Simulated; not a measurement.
# PdPt: biaxial strain in the a-b plane

The task here is to estimate one member of a computed series from the others.

Computed with an electronic-structure code (DFT PBEsol, scalar-relativistic, plane waves, PAW, unless a step's input says otherwise).

2 further runs of the same task are left out: 2 set aside as unsound or not needed.

## Starting point

It takes space group R-3m (No. 166, trigonal). The conventional cell has a = 2.748 Å, b = 2.748 Å, c = 13.529 Å, α = 90.00°, β = 90.00°, γ = 120.00°. Pd (site symmetry -3m) is surrounded by 6 Pd at 2.75 Å and 6 Pt at 2.76 Å. Around Pt (site symmetry -3m) lie 6 Pt at 2.75 Å and 6 Pd at 2.76 Å.

As a file:

```
Pd Pt
1.0
     2.74811    0.00000    0.00000
    -1.37405    2.37993    0.00000
     0.00000    0.00000   13.52913
Pd Pt
3 3
Direct
  0.00000 0.00000 0.00000
  0.66667 0.33333 0.33333
  0.33333 0.66667 0.66667
  0.66667 0.33333 0.83333
  0.33333 0.66667 0.16667
  0.00000 0.00000 0.50000
```

It goes back to an entry of the Materials Project, which need not be the stable form.

The unstrained cell was computed beforehand with the same settings: E(σ→0) = -57871.6503 eV for 6 atoms, gap none (metal).

The first run:

input.yaml

```yaml
crystal:
  lattice:
    - [2.6931468628, 0.0, 0.0]
    - [-1.3465734314, 2.3323335993, 0.0]
    - [0.0, 0.0, 13.6914763568]
  atoms:
    - { symbol: Pd, position: [0.0, 0.0, 0.0] }
    - { symbol: Pd, position: [0.6666666667, 0.3333333333, 0.3333333333] }
    - { symbol: Pd, position: [0.3333333333, 0.6666666667, 0.6666666667] }
    - { symbol: Pt, position: [0.6666666667, 0.3333333333, 0.8333333333] }
    - { symbol: Pt, position: [0.3333333333, 0.6666666667, 0.1666666667] }
    - { symbol: Pt, position: [0.0, 0.0, 0.5] }
basis:
  ecutwfc: 420
kpoints:
  mp_grid: { grid: [15, 15, 4] }
hamiltonian:
  xc: pbesol
scf:
  occupations: { method: gaussian, width: 0.1 }
output:
  forces: true
  stress: true
  eigenvalues: true
relax:
  adjacent_minimum: "off"
  f_tol: 0.008
  max_steps: 40
  cell: { stress_tol: 0.05, fix: [a, b, gamma] }
```

Steps of the session up to this table: At -2.0 %; Strain +2.0 %; The cell strained by -4.0 %; The cell strained by +4.0 %; The cell strained by -6.0 %; The cell strained by +6.0 %.

One table of the session follows, with a row left open; its other results are not shown here.

Lengths are those of the vectors of the cell that was run; stresses in GPa:

| strain (%) | ΔE (meV/atom) | a (Å) | b (Å) | c (Å) |
| --- | --- | --- | --- | --- |
| -6.0 | 170.2 | 2.583 | 2.583 | 14.381 |
| -4.0 | 65.0 | 2.638 | 2.638 | 14.113 |
| -2.0 | 14.3 | 2.693 | 2.693 | 13.832 |
| +0.0 | 0.0 | 2.748 | 2.748 | 13.529 |
| +2.0 | 12.6 | 2.803 | 2.803 | 13.270 |
| +4.0 | ? | ? | ? | ? |
| +6.0 | 96.9 | 2.913 | 2.913 | 12.780 |

**Question.** Estimate the row for strain (%) = +4.0.

Worked estimate for «ΔE (meV/atom)». A straight line through the neighbours (2.0, 12.6) and (6.0, 96.9) gives 12.6 + (96.9 − 12.6) × (4.0 − 2.0) / (6.0 − 2.0) = 54.8; a parabola fitted to 3 rows on both sides gives 44.9.

The run gave: ΔE (meV/atom): 47.0; a (Å): 2.858; b (Å): 2.858; c (Å): 13.022. In «ΔE (meV/atom)» the line misses by +7.8 and the parabola by -2.1.

ΔE is over the unstrained cell. Stress in GPa, positive in compression, on the Cartesian axes of the input. 

Wall-clock times: PBEsol single point (6 atoms), 23 s; PBEsol cell relaxation (7 runs, 2 to 6 atoms), 88 s to 2 min each. They ran on one thread (processor not recorded). The times give a sense of scale, and aren't a controlled comparison. The program was a development build.
